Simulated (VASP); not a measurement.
# SiRu (Pm-3m) in VASP: further runs, part 2 of 2

VASP 6.6.1. Earlier steps stand in the parts before.

### Step 4. Relaxation of cell and atoms, PBE

The input, INCAR:

```
  ALGO = Fast
  EDIFF = 1E-7
  EDIFFG = -0.01
  ENCUT = 600
  GGA = PE
  IBRION = 2
  ISIF = 3
  ISMEAR = -1
  LASPH = True
  LCHARG = False
  LREAL = False
  LWAVE = False
  NELM = 60
  NSW = 60
  PREC = Accurate
  SIGMA = 0.05
```

The input, KPOINTS:

```
k-points
0
Gamma
  7 7 7
```

The input, POSCAR:

```
SiRu
1.0
    2.9161240700      0.0000000000      0.0000000000
    0.0000000000      2.9161240700      0.0000000000
    0.0000000000      0.0000000000      2.9161240700
Ru Si
1 1
Direct
    0.0000000000      0.0000000000      0.0000000000
    0.5000000000      0.5000000000      0.5000000000
```

Launch:

```sh
$ cat potpaw_PBE.64/Ru_pv/POTCAR potpaw_PBE.64/Si/POTCAR > POTCAR
$ mpirun -np 1 vasp_std > vasp.out
```

Run time: 9.7 s. Hardware: 1 thread of Intel Xeon 6975P-C (Granite Rapids), shared host; peak memory 0.14 GiB.

Results (log left out):

* Free energy: -15.8751 eV
* Relaxed volume: 12.72 Å³/atom
* Relaxed cell: a = 2.941 Å, b = 2.941 Å, c = 2.941 Å, α = 90.00°, β = 90.00°, γ = 90.00°
* Space group after relaxing (to 0.05 Å): Pm-3m (No. 221)
* Energy gained by relaxing: 6.4 meV/atom
* Ionic steps: 3
* Pressure after relaxing: -0.1 GPa
* Band gap on the k mesh: none (metal or under the smearing width)

The path:
| step | energy change (eV) | largest force (eV/Å) | pressure (GPa) | volume (Å³) |
| --- | --- | --- | --- | --- |
| 1 | 0.0000 | 0.0000 | 6.80 | 24.80 |
| 2 | 0.0364 | 0.0000 | -11.45 | 26.74 |
| 3 | -0.0128 | 0.0000 | -0.08 | 25.43 |

Final structure:
```cif
data_structure
_symmetry_space_group_name_H-M 'P 1'
_symmetry_Int_Tables_number 1
_cell_length_a 2.9408
_cell_length_b 2.9408
_cell_length_c 2.9408
_cell_angle_alpha 90.000
_cell_angle_beta 90.000
_cell_angle_gamma 90.000
_cell_volume 25.43
loop_
_atom_site_label
_atom_site_type_symbol
_atom_site_fract_x
_atom_site_fract_y
_atom_site_fract_z
_atom_site_occupancy
Ru1 Ru 0.00000 0.00000 0.00000 1
Si1 Si 0.50000 0.50000 0.50000 1
```

Levels at points of the mesh, in eV from the Fermi level:
```
           k point  band 5  band 6  band 7  band 8  band 9  band 10  band 11  band 12  band 13
(0.00, 0.00, 0.00)   -4.82   -4.82   -0.76   -0.76   -0.76     2.75     2.75     2.75     9.47
```

### Step 5. Relaxation of cell and atoms, PBE, spin-orbit coupling, no magnetisation

INCAR: that of step 4 with these lines changed.

```diff
@@ -5,2 +5,3 @@
   GGA = PE
+  GGA_COMPAT = False
   IBRION = 2
@@ -10,4 +11,9 @@
   LCHARG = False
+  LMAXMIX = 4
+  LNONCOLLINEAR = True
+  LORBIT = 11
   LREAL = False
+  LSORBIT = True
   LWAVE = False
+  MAGMOM = 0 0 0 0 0 0
   NELM = 60
```

KPOINTS is that of step 4.

POSCAR is that of step 4.

Potentials or basis: VASP PAW PBE potentials, release 64 (Ru_pv, Si).

Launch:

```sh
$ cat potpaw_PBE.64/Ru_pv/POTCAR potpaw_PBE.64/Si/POTCAR > POTCAR
$ mpirun -np 1 vasp_ncl > vasp.out
```

OUTCAR:

```text
EDIFF = 1E-7
   EDIFFG = -0.01
   ENCUT = 600
   GGA = PE
   IBRION = 2
   ISIF = 3
   ISMEAR = -1
   LASPH = True
   LNONCOLLINEAR = True
   LORBIT = 11
   LREAL = False
   LSORBIT = True
   NELM = 60
   NSW = 60
   PREC = Accurate

 ion  position               nearest neighbor table
   1  0.000  0.000  0.000-   2 2.53   2 2.53   2 2.53   2 2.53   2 2.53   2 2.53   2 2.53   2 2.53

   2  0.500  0.500  0.500-   1 2.53   1 2.53   1 2.53   1 2.53   1 2.53   1 2.53   1 2.53   1 2.53

  LATTYP: Found a simple cubic cell.
 ALAT       =     2.9161240700

  Lattice vectors:

 A1 = (   2.9161240700,   0.0000000000,   0.0000000000)
 A2 = (   0.0000000000,   2.9161240700,   0.0000000000)
 A3 = (   0.0000000000,   0.0000000000,   2.9161240700)

Analysis of symmetry for initial positions (statically):
=====================================================================
 Subroutine PRICEL returns:
 Original cell was already a primitive cell.

 Routine SETGRP: Setting up the symmetry group for a
 simple cubic supercell.

 Subroutine GETGRP returns: Found 48 space group operations
 (whereof 48 operations were pure point group operations)
 out of a pool of 48 trial point group operations.

The static configuration has the point symmetry O_h .

Analysis of symmetry for dynamics (positions and initial velocities):
=====================================================================
 Subroutine PRICEL returns:
 Original cell was already a primitive cell.

 Routine SETGRP: Setting up the symmetry group for a
 simple cubic supercell.

 Subroutine GETGRP returns: Found 48 space group operations
 (whereof 48 operations were pure point group operations)
 out of a pool of 48 trial point group operations.

The dynamic configuration has the point symmetry O_h .

[... 257 lines left out ...]

 val. band max:       12.8738488883   @ k =   0.4286   0.4286   0.4286
 cond. band min:      12.8945502235   @ k =   0.4286   0.4286   0.2857
 fundamental gap:      0.0207013352
 Fermi energy:        12.8846913298

 k-point     1 :       0.0000    0.0000    0.0000
  band No.  band energies     occupation
      1     -32.0567      1.00000
      2     -32.0567      1.00000
      3     -28.7679      1.00000
      4     -28.7679      1.00000
      5     -28.7679      1.00000
      6     -28.7679      1.00000
[... 598 lines left out ...]
  FREE ENERGIE OF THE ION-ELECTRON SYSTEM (eV)
  ---------------------------------------------------
  free  energy   TOTEN  =       -16.0043280723 eV

  energy  without entropy=      -15.9968866581  energy(sigma->0) =      -16.00060737

 reached required accuracy - stopping structural energy minimisation

 Spin-Orbit-Coupling matrix elements

 Ion:    1  E_soc:     -0.2573359
 l=   1
     0.0000000    -0.0365099    -0.0365099
    -0.0365099     0.0000000    -0.0365099
    -0.0365099    -0.0365099     0.0000000
 l=   2
     0.0000000    -0.0011947     0.0000000    -0.0011947    -0.0051847
    -0.0011947     0.0000000    -0.0038885    -0.0011947    -0.0012962
     0.0000000    -0.0038885     0.0000000    -0.0038885     0.0000000
    -0.0011947    -0.0011947    -0.0038885     0.0000000    -0.0012962
    -0.0051847    -0.0012962     0.0000000    -0.0012962     0.0000000
 l=   3
     0.0000000     0.0000000     0.0000000     0.0000000     0.0000000     0.0000000     0.0000000
     0.0000000     0.0000000     0.0000000     0.0000000     0.0000000     0.0000000     0.0000000
     0.0000000     0.0000000     0.0000000     0.0000000     0.0000000     0.0000000     0.0000000
     0.0000000     0.0000000     0.0000000     0.0000000     0.0000000     0.0000000     0.0000000
     0.0000000     0.0000000     0.0000000     0.0000000     0.0000000     0.0000000     0.0000000
     0.0000000     0.0000000     0.0000000     0.0000000     0.0000000     0.0000000     0.0000000
     0.0000000     0.0000000     0.0000000     0.0000000     0.0000000     0.0000000     0.0000000

 Ion:    2  E_soc:     -0.0006457
 l=   1
     0.0000000    -0.0001076    -0.0001076
    -0.0001076     0.0000000    -0.0001076
    -0.0001076    -0.0001076     0.0000000
 l=   2
     0.0000000     0.0000000     0.0000000     0.0000000     0.0000000
     0.0000000     0.0000000     0.0000000     0.0000000     0.0000000
     0.0000000     0.0000000     0.0000000     0.0000000     0.0000000
     0.0000000     0.0000000     0.0000000     0.0000000     0.0000000
     0.0000000     0.0000000     0.0000000     0.0000000     0.0000000
 l=   3
     0.0000000     0.0000000     0.0000000     0.0000000     0.0000000     0.0000000     0.0000000
     0.0000000     0.0000000     0.0000000     0.0000000     0.0000000     0.0000000     0.0000000
     0.0000000     0.0000000     0.0000000     0.0000000     0.0000000     0.0000000     0.0000000
     0.0000000     0.0000000     0.0000000     0.0000000     0.0000000     0.0000000     0.0000000
     0.0000000     0.0000000     0.0000000     0.0000000     0.0000000     0.0000000     0.0000000
     0.0000000     0.0000000     0.0000000     0.0000000     0.0000000     0.0000000     0.0000000
     0.0000000     0.0000000     0.0000000     0.0000000     0.0000000     0.0000000     0.0000000

 total charge

# of ion       s       p       d       tot
------------------------------------------
    1        0.323   6.296   6.217  12.836
    2        0.741   0.825   0.000   1.566
--------------------------------------------------
tot          1.064   7.121   6.217  14.402

 magnetization (x)

# of ion       s       p       d       tot
------------------------------------------
    1       -0.000   0.000   0.000  -0.000
    2        0.000   0.000   0.000   0.000
--------------------------------------------------
tot         -0.000   0.000   0.000  -0.000

 magnetization (y)

# of ion       s       p       d       tot
------------------------------------------
    1       -0.000  -0.000   0.000  -0.000
    2       -0.000  -0.000   0.000  -0.000
--------------------------------------------------
tot         -0.000  -0.000   0.000  -0.000

 magnetization (z)

# of ion       s       p       d       tot
------------------------------------------
    1       -0.000  -0.000   0.000  -0.000
    2       -0.000  -0.000   0.000  -0.000
--------------------------------------------------
tot         -0.000  -0.000   0.000  -0.000
```

OSZICAR:

```text
N       E                     dE             d eps       ncg     rms          rms(c)
DAV:   1     0.176985290225E+03    0.17699E+03   -0.10817E+04  1040   0.156E+03
DAV:   2    -0.109519402542E+02   -0.18794E+03   -0.18274E+03  1102   0.439E+02
DAV:   3    -0.166583104365E+02   -0.57064E+01   -0.56072E+01  1252   0.743E+01
DAV:   4    -0.167261537296E+02   -0.67843E-01   -0.67696E-01  1178   0.766E+00
[... 37 lines left out ...]
RMM:   9    -0.160043288398E+02   -0.35115E-06   -0.13329E-05  1094   0.359E-02    0.838E-03
RMM:  10    -0.160043286734E+02    0.16637E-06   -0.35538E-06  1097   0.163E-02    0.578E-03
RMM:  11    -0.160043281775E+02    0.49590E-06   -0.75269E-07  1033   0.943E-03    0.196E-03
RMM:  12    -0.160043280669E+02    0.11065E-06   -0.26172E-07   747   0.432E-03    0.395E-04
RMM:  13    -0.160043280723E+02   -0.54351E-08   -0.38653E-08   632   0.119E-03
   3 F= -.16004328E+02 E0= -.16000607E+02  d E =-.131189E-01  mag=    -0.0000    -0.0000    -0.0000
```

Wall time 39 s (1 thread of Intel Xeon 6975P-C (Granite Rapids), shared host); peak memory 0.21 GiB.

Results:

```
Free energy                                           : -16.0043 eV
Relaxed volume                                        : 12.72 Å³/atom
Relaxed cell                                          : a = 2.941 Å, b = 2.941 Å, c = 2.941 Å, α = 90.00°, β = 90.00°, γ = 90.00°
Space group after relaxing (to 0.05 Å)                : Pm-3m (No. 221)
Energy gained by relaxing                             : 6.6 meV/atom
Ionic steps                                           : 3
Pressure after relaxing                               : -0.1 GPa
Valence electrons inside the program's atomic spheres : Ru 12.84; Si 1.57
```

The path:
| step | energy change (eV) | largest force (eV/Å) | pressure (GPa) | volume (Å³) |
| --- | --- | --- | --- | --- |
| 1 | 0.0000 | 0.0000 | 6.79 | 24.80 |
| 2 | 0.0351 | 0.0000 | -11.33 | 26.73 |
| 3 | -0.0131 | 0.0000 | -0.09 | 25.44 |

Final structure:
```
Ru Si
1.0
     2.94114    0.00000    0.00000
     0.00000    2.94114    0.00000
     0.00000    0.00000    2.94114
Ru Si
1 1
Direct
  0.00000 0.00000 0.00000
  0.50000 0.50000 0.50000
```

### Step 6. Single point, LDA

The input, INCAR:

```
PREC     = Accurate       # precision mode
ENCUT    = 520            # plane-wave cutoff, eV
EDIFF    = 1E-6           # SCF threshold, eV
ISMEAR   = 0              # smearing method
SIGMA    = 0.05           # smearing width, eV
LREAL    = False          # projectors in reciprocal space
LASPH    = True           # aspherical terms in the spheres
NELM     = 100            # most SCF steps
ALGO     = Normal         # electronic algorithm
ISIF     = 2              # what is computed and relaxed
LWAVE    = False          # write WAVECAR
LCHARG   = False          # write CHGCAR
GGA      = CA             # functional
```

The input, KPOINTS:

```
Automatic mesh
0
Gamma
  9 9 9
```

The input, POSCAR:

```
SiRu
2.9161
    1.000008254175      0.000000000000      0.000000000000
    0.000000000000      1.000008254175      0.000000000000
    0.000000000000      0.000000000000      1.000008254175
Ru Si
1 1
Direct
    0.0000000000      0.0000000000      0.0000000000
    0.5000000000      0.5000000000      0.5000000000
```

Potentials or basis: VASP PAW LDA potentials, release 64 (Ru_pv, Si).

Launch:

```sh
$ cat potpaw_LDA.64/Ru_pv/POTCAR potpaw_LDA.64/Si/POTCAR > POTCAR
$ mpirun -np 1 vasp_std > vasp.out
```

It used 4.6 s of CPU time on 1 thread of Intel(R) Xeon(R) Platinum 8559C (Emerald Rapids) (shared host), which was overloaded at the time.

The run converged. Its results:

```yaml
Free_energy: -18.0476 eV
Pressure: -5.5 GPa
Band_gap_on_the_k_mesh: none (metal or under the smearing width)
```

Levels at points of the mesh, in eV from the Fermi level:
| k point | band 6 | band 7 | band 8 | band 9 | band 10 | band 11 | band 12 | band 13 |
| --- | --- | --- | --- | --- | --- | --- | --- | --- |
| (0.00, 0.00, 0.00) | -5.20 | -0.93 | -0.93 | -0.93 | 2.59 | 2.59 | 2.59 | 9.46 |

### Step 7. Overview

```csv
task,level,potentials or basis,spin,cell,k mesh,cutoff (eV),smearing,gap on the mesh (eV),pressure (GPa),relaxed volume (Å³/atom)
relaxation of cell and atoms,PBE,"VASP PAW PBE potentials, release 64 (Ru_pv, Si)",off,relaxed,7 × 7 × 7,600,fermi-dirac 0.05 eV,none,-0.1,12.72
relaxation of cell and atoms,PBE,"VASP PAW PBE potentials, release 64 (Ru_pv, Si)","SOC, no magnetisation",relaxed,7 × 7 × 7,600,fermi-dirac 0.05 eV,-,-0.1,12.72
single point,LDA,"VASP PAW LDA potentials, release 64 (Ru_pv, Si)",off,as given,9 × 9 × 9,520,gaussian 0.05 eV,none,-5.5,-
```

Absolute energies hang on the potentials; compare differences alone.
